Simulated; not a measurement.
LiTaO3:

```
Ta O Li
1.0
     2.57700    1.48783    4.59433
    -2.57700    1.48783    4.59433
     0.00000   -2.97566    4.59433
Ta O Li
2 6 2
Direct
  0.49910 0.49910 0.49910
  0.99910 0.99910 0.99910
  0.13630 0.77357 0.38073
  0.77357 0.38073 0.13630
  0.38073 0.13630 0.77357
  0.88073 0.27357 0.63630
  0.63630 0.88073 0.27357
  0.27357 0.63630 0.88073
  0.21920 0.21920 0.21920
  0.71920 0.71920 0.71920
```

- Program: an electronic-structure code
- Task: relaxation of cell and atoms
- Functional: BLYP
- Potentials or basis: built-in PAW
- Cutoff: 420 eV (not typed: the program's choice for these potentials)
- k mesh: 5 × 5 × 5
- Occupations: fermi-dirac, width 0.05 eV
- Spin: no spin polarisation

At the start: volume 10.57 Å³/atom.

Q: Where does the relaxation end?

A: It ends after 11 steps and the volume is 11.10 Å³/atom (+5.0 %); space group R3c (No. 161, to 0.05 Å).

The path:
```csv
step,energy change (eV),largest force (eV/Å),volume (Å³)
1,0.0000,0.3927,105.69
2,-0.1158,0.0944,110.40
3,-0.1201,0.0460,110.24
4,-0.1206,0.0206,110.35
5,-0.1200,0.0090,110.54
6,-0.1510,0.0088,110.54
7,-0.1498,0.0118,110.92
8,-0.1498,0.0087,110.93
9,-0.1515,0.0087,110.93
10,-0.1513,0.0013,110.99
11,-0.1515,0.0013,110.99
```

Final structure:
```yaml
crystal:
  lattice:
    - [2.61555, 1.51009, 4.68348]
    - [-2.61555, 1.51009, 4.68348]
    - [0.00000, -3.02018, 4.68348]
  atoms:
    - { symbol: Ta, position: [0.49925, 0.49925, 0.49925] }
    - { symbol: Ta, position: [0.99925, 0.99925, 0.99925] }
    - { symbol: O, position: [0.13838, 0.77140, 0.38060] }
    - { symbol: O, position: [0.77140, 0.38060, 0.13838] }
    - { symbol: O, position: [0.38060, 0.13838, 0.77140] }
    - { symbol: O, position: [0.88060, 0.27140, 0.63838] }
    - { symbol: O, position: [0.63838, 0.88060, 0.27140] }
    - { symbol: O, position: [0.27140, 0.63838, 0.88060] }
    - { symbol: Li, position: [0.21927, 0.21927, 0.21927] }
    - { symbol: Li, position: [0.71927, 0.71927, 0.71927] }
```

Caveat: the plane-wave basis is chosen anew once the cell has moved, so the energies of steps on either side of that aren't comparable; the pressure holds a Pulay correction of +0.8 GPa for the finite cutoff; the PAW data sets come from PBE, with cores solved anew for the run's functional, which leaves a small shift of forces and pressure.

The BLYP cell relaxation behind this (10 atoms in its input) took 34 s (wall time) on 4 threads of Arm Neoverse V1, with a peak memory of 0.46 GiB. Launch command: `dft run input.yaml --threads 4 --pin off --max-ram 11264MiB --backend cpu --events-out ev --progress --plain --runs-dir out`. The host was shared, so the time is rough. The program was a development build.
